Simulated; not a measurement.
All numbers below come from an electronic-structure code, DFT PBE, scalar-relativistic, plane waves, PAW. Settings: cutoff 420 eV, Γ-centred meshes spaced at most about 0.3 Å⁻¹ (2π included), Gaussian smearing. No spin polarisation.

Each guess is relaxed in cell and atoms at zero pressure, on a coarse mesh first where it starts far from rest and then on a converged one. The steps can't lower the symmetry of the start, but it can rise. Energies are static (0 K, no zero-point motion).

Two unrelaxed guesses for SnCl2:

A.

Space group P6/mmm (No. 191). a = 4.794 Å, b = 4.794 Å, c = 4.205 Å, α = 90.00°, β = 90.00°, γ = 120.00°
```csv
atom,site,symmetry,x,y,z
Sn,1b,6/mmm,0.0000,0.0000,0.5000
Cl,2d,-6m2,0.3333,0.6667,0.5000
```

B.

Space group P-42_1m (No. 113). a = 6.416 Å, b = 6.416 Å, c = 5.024 Å, α = 90.00°, β = 90.00°, γ = 90.00°
```
atom  site  symmetry       x       y       z
  Sn    2b      -4.. 0.0000  0.0000  0.5000
  Cl    4e       ..m  0.2426  0.7426  0.2927
```

Task: Which guess leads to the lower structure, and by how much?

Result: B ends lower, by 0.37 eV/atom. A: P6/mmm at 27.9 Å³/atom → P6/mmm at 52.6 Å³/atom; B: P-42_1m at 34.5 Å³/atom → P-42_1m at 31.3 Å³/atom. Counting Cl atoms around Sn (those within 1.25 times the shortest such distance or 1.15 times the sum of covalent radii, 1.27 where that leaves under three; the shortest distance is added where it exceeds 1.18 times the sum of covalent radii), the end of A has Sn 6 from 3.0 Å and the end of B has Sn 4. End of A. Conventional cell: a = 5.194 Å, c = 6.760 Å. Sn is surrounded by 6 Cl at 3.00 Å; Cl has 3 Cl at 3.00 Å and 3 Sn at 3.00 Å. End of B. Conventional cell: a = 6.818 Å, c = 4.047 Å. Around Sn lie 4 Cl at 2.77 Å; around Cl lie 2 Sn at 2.77 Å.

Ends held by symmetry can be saddle points. Neither end is the lowest form computed: that has space group Pnma (No. 62), is reached from a cell as deposited in COD and lies 125 meV/atom below the better end. Weakly bound directions are ill-defined at this level, which has no dispersion term (P-42_1m, P6/mmm), and this can change margins and order among such cells. Some candidate types were left out of the draw beforehand, so a known form may be missing.
